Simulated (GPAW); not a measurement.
**GaP in GPAW: the effect of dispersion**

Crystal: GaP.

```
Ga P
1.0
     0.00000    2.72525    2.72525
     2.72525    0.00000    2.72525
     2.72525    2.72525    0.00000
Ga P
1 1
Direct
  0.00000 0.00000 0.00000
  0.75000 0.75000 0.75000
```

Alike in all runs:

```yaml
Program: GPAW 26.7.0
Task: relaxation of cell and atoms
Functional: PBEsol
Potentials_or_basis: PAW data sets generated in the run's folder for this functional
Cutoff: 600 eV
Basis: pw
k_mesh: 8 × 8 × 8
Occupations: fermi-dirac, width 0.05 eV
Spin: no spin polarisation
```

Each run relaxes the cell or the atoms first.

**Question.** One run gave: relaxed volume 20.58 Å³/atom; gap on the mesh 1.56 eV. Which dispersion did it use?
A. D3(BJ)-ATM
B. none
C. D3
D. D3(BJ)
E. D4

**Answer.** B.

| dispersion | relaxed volume (Å³/atom) | gap on the mesh (eV) |
| --- | --- | --- |
| none | 20.58 | 1.56 |
| D3 | 20.24 | 1.53 |
| D3(BJ) | 20.09 | 1.51 |
| D3(BJ)-ATM | 20.15 | 1.52 |
| D4 | 20.23 | 1.53 |

Caveats: the data sets keep Ga 3d, Li 1s and Be 1s frozen, and some such compounds lay over 1.5 % in volume off other programs; the real-space grid changes only in steps as the cell moves; the relaxation stopped at its first step, so nothing moved (some runs).

A k mesh can miss the band edges.

A gap of «none» marks a metal or a gap under the smearing width.

Runs at the PBE level aren't shown here.

Cost: 5 timed runs behind this (inputs of 2 atoms) needed 7.7 to 22 s of wall time each (median 17 s), on one thread of Intel Xeon 6975P-C (Granite Rapids). For example: PBEsol+D3 cell relaxation, 7.7 s; PBEsol cell relaxation, 17 s; PBEsol+D3(BJ) cell relaxation, 17 s; PBEsol+D4 cell relaxation, 22 s. Each time covers all that its run computed. The hosts were shared with other jobs, which can slow a run.
